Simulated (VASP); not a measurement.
# FeNi (Tetrataenite) (P4/mmm) in VASP: a series of runs

Runs on FeNi (Tetrataenite). Level: PBE. Tasks: single point.

All numbers are computed with VASP 6.6.1; they aren't measurements. Logs are shortened: lines on timing, memory, paths and dates and some standing lists are left out, and cuts for length are marked.

## Step 1: The crystal as given

Symmetry: P4/mmm, No. 123, tetragonal system. Conventional cell: a = 2.533 Å, b = 2.533 Å, c = 3.582 Å, α = 90.00°, β = 90.00°, γ = 90.00°. Ni (site symmetry 4/mmm) is surrounded by 8 Fe at 2.53 Å and 4 Ni at 2.53 Å. Fe (site symmetry 4/mmm) is surrounded by 8 Ni at 2.53 Å and 4 Fe at 2.53 Å.

## Step 2: Single point, PBE, collinear spin, ferromagnetic start

INCAR

```
SYSTEM = FeNi
PREC = Accurate
ENCUT = 460
EDIFF = 1E-6
ISMEAR = 0
SIGMA = 0.15
LREAL = .False.
LASPH = .False.
NELM = 100
ALGO = Normal
ISIF = 2
LWAVE = .False.
LCHARG = .False.
ISPIN = 2
MAGMOM = 1 3
LORBIT = 11
LMAXMIX = 4
GGA = PE
NBANDS = 20
ADDGRID = .False.
```

KPOINTS

```
Automatic mesh
0
Gamma
  8 8 6
  0 0 0
```

POSCAR

```
FeNi
1.0
    2.5330000000      0.0000000000      0.0000000000
    0.0000000000      2.5330000000      0.0000000000
    0.0000000000      0.0000000000      3.5820000000
Ni Fe
1 1
Direct
    0.5000000000      0.5000000000      0.5000000000
    0.0000000000      0.0000000000      0.0000000000
```

Potentials or basis: VASP PAW PBE potentials, release 64 (Ni, Fe).

The run is started by

```
$ cat potpaw_PBE.64/Ni/POTCAR potpaw_PBE.64/Fe/POTCAR > POTCAR
$ mpirun -np 1 vasp_std > vasp.out
```

OUTCAR:

```text
SYSTEM = FeNi
   PREC = Accurate
   ENCUT = 460
   EDIFF = 1E-6
   ISMEAR = 0
   LREAL = .False.
   LASPH = .False.
   NELM = 100
   ISIF = 2
   ISPIN = 2
   LORBIT = 11
   GGA = PE

 Found     60 irreducible k-points:

 Following reciprocal coordinates:
            Coordinates               Weight
  0.000000  0.000000  0.000000      1.000000
  0.125000  0.000000  0.000000      4.000000
  0.250000  0.000000  0.000000      4.000000
  0.375000  0.000000  0.000000      4.000000
  0.500000  0.000000  0.000000      2.000000
  0.125000  0.125000  0.000000      4.000000
   k-points           NKPTS =     60   k-points in BZ     NKDIM =     60   number of bands    NBANDS=     20
   number of dos      NEDOS =    301   number of ions     NIONS =      2
   total plane-waves  NPLWV =   9072
   dimension x,y,z NGX =    18 NGY =   18 NGZ =   28
   dimension x,y,z NGXF=    36 NGYF=   36 NGZF=   56
   ions per type =               1   1
   NGX,Y,Z   is equivalent  to a cutoff of  11.81, 11.81, 13.00 a.u.
   NGXF,Y,Z  is equivalent  to a cutoff of  23.63, 23.63, 25.99 a.u.
 SYSTEM =  FeNi
   PREC   = accura    normal or accurate (medium, high low for compatibility)
   ISTART =      0    job   : 0-new  1-cont  2-samecut
   ICHARG =      2    charge: 1-file 2-atom 10-const
   ISPIN  =      2    spin polarized calculation?
   LNONCOLLINEAR =      F non collinear calculations
   LSORBIT =      F    spin-orbit coupling
   LASPH  =      F    aspherical Exc in radial PAW
   ENCUT  =  460.0 eV  33.81 Ry    5.81 a.u.   4.43  4.43  6.26*2*pi/ulx,y,z
   NELM   =    100;   NELMIN=  2; NELMDL= -5     # of ELM steps
   EDIFF  = 0.1E-05   stopping-criterion for ELM
[... 12 lines left out ...]
   EMIN   =  10.00;   EMAX   =-10.00  energy-range for DOS
   EFERMI =   0.00;   METHOD = LEGACY
   ISMEAR =     0;   SIGMA  =   0.15  broadening in eV -4-tet -1-fermi 0-gaus
   EFERMI_NEDOS =   21; number of points for ismear=-14 and -15
   IALGO  =     38    algorithm
[... 12 lines left out ...]
   LRPA    =     F    only Hartree local field effects (RPA)
 spin polarized calculation
 Gauss-broadening in eV      SIGMA  =   0.15
  energy-cutoff  :      460.00
  volume of cell :       22.98
 maximum number of plane-waves:       537
 NGX is ok and might be reduce to    18
   NGX =  9   NGY =  9   NGZ = 13

 number of electron      17.9999995 magnetization       3.3538322

 Free energy of the ion-electron system (eV)
  ---------------------------------------------------
  ext. energy  EPLUGINS =         0.00000000
  ---------------------------------------------------
  free energy    TOTEN  =       -13.85002823 eV

  energy without entropy =      -13.83592772  energy(sigma->0) =      -13.84297798

 E-fermi :   7.3016     XC(G=0): -12.9881

 val. band max:        7.2662488246   @ k =   0.3750   0.3750   0.0000
 cond. band min:       7.3412322380   @ k =   0.2500   0.2500   0.1667
 fundamental gap:      0.0749834135
 Fermi energy:         7.3016170013

 spin component 1

 k-point     1 :       0.0000    0.0000    0.0000
  band No.  band energies     occupation
      1      -1.3609      1.00000
      2       2.3613      1.00000
      3       3.0028      1.00000
      4       4.7848      1.00000
      5       4.7848      1.00000
      6       4.8307      1.00000
      7       5.7659      1.00000
      8       5.8775      1.00000
      9       6.6324      1.00000
     10       6.8284      1.00000
     11       6.8284      1.00000
     12       9.7324      0.00000
     13      16.4233      0.00000
     14      21.6695      0.00000
     15      21.6695      0.00000
     16      26.5226      0.00000
     17      29.9795      0.00000
     18      30.0009      0.00000
     19      33.8643      0.00000
     20      33.9168      0.00000

 k-point     2 :       0.1250    0.0000    0.0000
  band No.  band energies     occupation
      1      -0.9664      1.00000
      2       2.5638      1.00000
      3       3.1469      1.00000
      4       4.6640      1.00000
      5       4.8704      1.00000
      6       4.9316      1.00000
      7       5.7845      1.00000
      8       5.7846      1.00000
      9       6.1457      1.00000
     10       6.4660      1.00000
     11       6.7610      1.00000
     12      10.8118      0.00000
     13      16.4928      0.00000
     14      18.8220      0.00000
     15      22.2712      0.00000
     16      27.6348      0.00000
     17      28.8060      0.00000
     18      30.5319      0.00000
     19      32.4628      0.00000
     20      32.6391      0.00000

 k-point     3 :       0.2500    0.0000    0.0000
  band No.  band energies     occupation
      1       0.1495      1.00000
      2       3.0612      1.00000
      3       3.5027      1.00000
      4       4.3681      1.00000
      5       5.0237      1.00000
      6       5.1114      1.00000
      7       5.1886      1.00000
      8       5.5638      1.00000
      9       6.0250      1.00000
     10       6.0914      1.00000
     11       6.5638      1.00000
     12      12.9709      0.00000
     13      14.4807      0.00000
     14      17.1271      0.00000
     15      23.9509      0.00000
     16      25.4822      0.00000
     17      26.3456      0.00000
     18      28.2006      0.00000
     19      33.4557      0.00000
     20      34.7621      0.00000

 k-point     4 :       0.3750    0.0000    0.0000
  band No.  band energies     occupation
      1       1.7321      1.00000
      2       3.6000      1.00000
      3       3.7748      1.00000
      4       4.0515      1.00000
      5       4.5796      1.00000
      6       4.8106      1.00000
      7       5.3462      1.00000
      8       5.4630      1.00000
      9       5.7509      1.00000
     10       6.2562      1.00000
     11       6.7817      1.00000
     12      10.9159      0.00000
     13      15.6066      0.00000
     14      18.0749      0.00000
     15      21.9260      0.00000
     16      22.7724      0.00000
     17      26.4543      0.00000
     18      28.8778      0.00000
     19      32.1935      0.00000
     20      33.1016      0.00000

 k-point     5 :       0.5000    0.0000    0.0000
  band No.  band energies     occupation
      1       3.1002      1.00000
      2       3.2143      1.00000
      3       3.9096      1.00000
      4       4.1151      1.00000
      5       4.3864      1.00000
      6       4.5090      1.00000
      7       5.2561      1.00000
      8       5.6192      1.00000
      9       5.8160      1.00000
     10       5.9214      1.00000
     11       8.0338      0.00000
     12       8.5347      0.00000
     13      18.6012      0.00000
     14      18.6118      0.00000
     15      19.5552      0.00000
     16      20.3583      0.00000
     17      29.3339      0.00000
     18      29.8182      0.00000
     19      29.9217      0.00000
     20      30.3908      0.00000

 k-point     6 :       0.1250    0.1250    0.0000
  band No.  band energies     occupation
      1      -0.5818      1.00000
      2       2.7448      1.00000
      3       3.3012      1.00000
      4       4.4977      1.00000
      5       4.9953      1.00000
      6       5.0608      1.00000
      7       5.5770      1.00000
      8       5.6248      1.00000
      9       5.8997      1.00000
     10       6.3070      1.00000
     11       6.8288      1.00000
     12      11.5994      0.00000
     13      16.6077      0.00000
     14      18.7866      0.00000
     15      19.8280      0.00000
     16      28.8552      0.00000
     17      30.2329      0.00000
     18      30.2358      0.00000
     19      30.3049      0.00000
     20      31.2201      0.00000

 [... further k-points ...]

 spin component 2

 k-point     1 :       0.0000    0.0000    0.0000
  band No.  band energies     occupation
      1      -1.2599      1.00000
      2       3.5312      1.00000
      3       4.2027      1.00000
      4       6.0709      1.00000
      5       6.0709      1.00000
      6       6.4952      1.00000
      7       6.9440      0.99963
      8       7.7360      0.00002
      9       9.0185      0.00000
     10       9.0185      0.00000
     11       9.4026      0.00000
     12       9.8466      0.00000
     13      17.4275      0.00000
     14      21.9003      0.00000
     15      21.9003      0.00000
     16      26.9985      0.00000
     17      29.7366      0.00000
     18      30.5065      0.00000
     19      34.1569      0.00000
     20      34.1656      0.00000

 k-point     2 :       0.1250    0.0000    0.0000
  band No.  band energies     occupation
      1      -0.8639      1.00000
      2       3.7494      1.00000
      3       4.3298      1.00000
      4       5.9008      1.00000
      5       6.1429      1.00000
      6       6.6117      1.00000
      7       6.8340      0.99999
      8       7.7658      0.00001
      9       7.8760      0.00000
     10       8.9671      0.00000
     11       9.1993      0.00000
     12      11.4025      0.00000
     13      17.4524      0.00000
     14      19.2057      0.00000
     15      22.5372      0.00000
     16      28.0369      0.00000
     17      28.8498      0.00000
     18      30.8047      0.00000
     19      32.8706      0.00000
     20      32.9009      0.00000

 k-point     3 :       0.2500    0.0000    0.0000
  band No.  band energies     occupation
      1       0.2679      1.00000
      2       4.2949      1.00000
      3       4.6084      1.00000
      4       5.5003      1.00000
      5       6.3307      1.00000
      6       6.5771      1.00000
      7       6.7499      1.00000
      8       6.8328      1.00000
      9       7.9921      0.00000
     10       8.7493      0.00000
     11       8.8291      0.00000
     12      13.6719      0.00000
     13      15.1388      0.00000
     14      17.9116      0.00000
     15      24.2865      0.00000
     16      25.8821      0.00000
     17      26.6640      0.00000
     18      28.5505      0.00000
     19      33.5116      0.00000
     20      34.8186      0.00000

 k-point     4 :       0.3750    0.0000    0.0000
  band No.  band energies     occupation
      1       1.9345      1.00000
      2       4.6127      1.00000
      3       4.9303      1.00000
      4       5.1207      1.00000
      5       6.2038      1.00000
      6       6.3313      1.00000
      7       6.5458      1.00000
      8       6.6193      1.00000
      9       8.3443      0.00000
     10       8.4972      0.00000
     11       8.6639      0.00000
     12      12.0570      0.00000
     13      16.2982      0.00000
     14      18.6736      0.00000
     15      22.4786      0.00000
     16      23.2288      0.00000
     17      26.8437      0.00000
     18      29.0968      0.00000
     19      32.2624      0.00000
     20      33.4876      0.00000

 k-point     5 :       0.5000    0.0000    0.0000
  band No.  band energies     occupation
      1       3.4745      1.00000
      2       3.8702      1.00000
      3       4.9712      1.00000
      4       5.2547      1.00000
      5       5.9918      1.00000
      6       6.2325      1.00000
      7       6.4712      1.00000
      8       6.6467      1.00000
      9       8.1871      0.00000
     10       8.5838      0.00000
     11       8.8221      0.00000
     12      10.7588      0.00000
     13      19.1759      0.00000
     14      19.3166      0.00000
     15      19.7820      0.00000
     16      21.1493      0.00000
     17      29.6810      0.00000
     18      29.9869      0.00000
     19      30.3078      0.00000
     20      30.5630      0.00000

 k-point     6 :       0.1250    0.1250    0.0000
  band No.  band energies     occupation
      1      -0.4762      1.00000
      2       3.9391      1.00000
      3       4.4734      1.00000
      4       5.7864      1.00000
      5       6.0569      1.00000
      6       6.6980      1.00000
      7       6.7603      1.00000
      8       7.5021      0.02938
      9       7.8074      0.00000
     10       8.9575      0.00000
     11       8.9941      0.00000
     12      12.2517      0.00000
     13      17.5323      0.00000
     14      19.2067      0.00000
     15      20.2121      0.00000
     16      28.8817      0.00000
     17      30.4986      0.00000
     18      30.6835      0.00000
     19      30.7615      0.00000
     20      31.2487      0.00000

 [... further k-points ...]
[... 5 lines left out ...]
  --------------------------------------------------------------------------------------
  -------------------------------------------------------------------------------------
  Total       -0.3642886     -0.3642886     -0.3262174      0.0000000      0.0000000      0.0000000
  in kB      -25.3956989    -25.3956989    -22.7416398      0.0000000      0.0000000      0.0000000
  external PRESSURE =     -24.5110125 kB  Pullay stress =       0.0000000 kB

 VOLUME and BASIS-vectors are now :
 -----------------------------------------------------------------------------
  energy-cutoff  :      460.00
  volume of cell :       22.98
      direct lattice vectors                 reciprocal lattice vectors
     2.533000000  0.000000000  0.000000000     0.394788788  0.000000000  0.000000000
     0.000000000  2.533000000  0.000000000     0.000000000  0.394788788  0.000000000
     0.000000000  0.000000000  3.582000000     0.000000000  0.000000000  0.279173646

 POSITION                                       TOTAL-FORCE (eV/Angst)
 -----------------------------------------------------------------------------------
      1.26650      1.26650      1.79100         0.000000      0.000000      0.000000
      0.00000      0.00000      0.00000         0.000000      0.000000      0.000000
 -----------------------------------------------------------------------------------
    total drift:                                0.000000     -0.000000     -0.000000

  FREE ENERGIE OF THE ION-ELECTRON SYSTEM (eV)
  ---------------------------------------------------
  free  energy   TOTEN  =       -13.8500282333 eV

  energy  without entropy=      -13.8359277238  energy(sigma->0) =      -13.84297798

 total charge

# of ion       s       p       d       tot
------------------------------------------
    1        0.508   0.513   8.304   9.325
    2        0.467   0.489   6.168   7.125
--------------------------------------------------
tot          0.974   1.003  14.472  16.450

 magnetization (x)

# of ion       s       p       d       tot
------------------------------------------
    1       -0.027  -0.059   0.742   0.656
    2        0.002  -0.017   2.722   2.707
--------------------------------------------------
tot         -0.025  -0.076   3.464   3.363
```

Wall time 20 s (1 thread of Intel Xeon 6975P-C (Granite Rapids), shared host); peak memory 0.16 GiB.

These settings aren't checked as converged: the numbers below hold their error.

What came out:

- Free energy: -13.8500 eV
- Pressure: -2.5 GPa
- Band gap on the k mesh: none (metal or under the smearing width)
- Net moment: 3.35 μB per cell
- Site moments: Ni +0.66; Fe +2.71 μB
- Valence electrons inside the program's atomic spheres: Ni 9.32; Fe 7.12

## Step 3: Single point, PBE, collinear spin, ferromagnetic start

INCAR is that of step 2.

KPOINTS is that of step 2.

POSCAR

```
FeNi
1.0
    2.5330000000      0.0000000000      0.0000000000
    0.0000000000      2.5330000000      0.0000000000
    0.0000000000      0.0000000000      3.5820000000
Ni Fe
1 1
Direct
    0.5339710000      0.5117440000      0.5320560000
   -0.0338950000     -0.0032900000      0.0206200000
```

Potentials or basis: VASP PAW PBE potentials, release 64 (Ni, Fe).

The run is started by

```
$ cat potpaw_PBE.64/Ni/POTCAR potpaw_PBE.64/Fe/POTCAR > POTCAR
$ mpirun -np 1 vasp_std > vasp.out
```

Run time: 59 s. Hardware: 1 thread of Intel Xeon 6975P-C (Granite Rapids), shared host; peak memory 0.22 GiB.

The run converged, but some of its settings lie outside the range that counts as converged, so its numbers aren't taken as properties of the crystal.

What came out:

```yaml
Free_energy: -13.7774 eV
Pressure: -0.9 GPa
Largest_force: 0.817 eV/Å
Band_gap_on_the_k_mesh: none (metal or under the smearing width)
Net_moment: 3.34 μB per cell
Site_moments: Ni +0.66; Fe +2.69 μB
Valence_electrons_inside_the_program's_atomic_spheres: Ni 9.34; Fe 7.14
```

## Step 4: Single point, PBE, collinear spin, ferromagnetic start

INCAR: that of step 3 with these lines changed.

```diff
@@ -1,9 +1,9 @@
 SYSTEM = FeNi
-PREC = Accurate
+PREC = Normal
 ENCUT = 460
-EDIFF = 1E-6
+EDIFF = 1E-4
 ISMEAR = 0
 SIGMA = 0.15
-LREAL = .False.
-LASPH = .False.
+LREAL = Auto
+LASPH = .True.
 NELM = 100
```

KPOINTS is that of step 3.

POSCAR

```
FeNi
1.0
    2.5330000000      0.0000000000      0.0000000000
    0.0000000000      2.5330000000      0.0000000000
    0.0000000000      0.0000000000      3.5820000000
Ni Fe
1 1
Direct
    0.5000000000      0.5000000000      0.5000000000
    0.0000000000      0.0000000000      0.0000000000
```

The run is started by

```
$ cat potpaw_PBE.64/Ni/POTCAR potpaw_PBE.64/Fe/POTCAR > POTCAR
$ mpirun -np 1 vasp_std > vasp.out
```

Wall time 15 s (1 thread of Intel Xeon 6975P-C (Granite Rapids), shared host); peak memory 0.14 GiB.

The run converged, but some of its settings lie outside the range that counts as converged, so its numbers aren't taken as properties of the crystal.

What came out:

```yaml
Free_energy: -13.8549 eV
Pressure: -3.4 GPa
Band_gap_on_the_k_mesh: none (metal or under the smearing width)
Net_moment: 3.35 μB per cell
Site_moments: Ni +0.66; Fe +2.70 μB
Valence_electrons_inside_the_program's_atomic_spheres: Ni 9.32; Fe 7.13
```

## Step 5: Single point, PBE, collinear spin, ferromagnetic start

INCAR is that of step 4.

KPOINTS is that of step 4.

POSCAR

```
FeNi
1.0
    2.5330000000      0.0000000000      0.0000000000
    0.0000000000      2.5330000000      0.0000000000
    0.0000000000      0.0000000000      3.5820000000
Ni Fe
1 1
Direct
    0.5339710000      0.5117440000      0.5320560000
   -0.0338950000     -0.0032900000      0.0206200000
```

The run is started by

```
$ cat potpaw_PBE.64/Ni/POTCAR potpaw_PBE.64/Fe/POTCAR > POTCAR
$ mpirun -np 1 vasp_std > vasp.out
```

It took 42 s on 1 thread of Intel Xeon 6975P-C (Granite Rapids), shared host; peak memory 0.19 GiB.

The run converged, but some of its settings lie outside the range that counts as converged, so its numbers aren't taken as properties of the crystal.

What came out:

| Item | Value |
| --- | --- |
| Free energy | -13.7825 eV |
| Pressure | -1.8 GPa |
| Largest force | 0.817 eV/Å |
| Band gap on the k mesh | none (metal or under the smearing width) |
| Net moment | 3.33 μB per cell |
| Site moments | Ni +0.66; Fe +2.69 μB |
| Valence electrons inside the program's atomic spheres | Ni 9.33; Fe 7.14 |
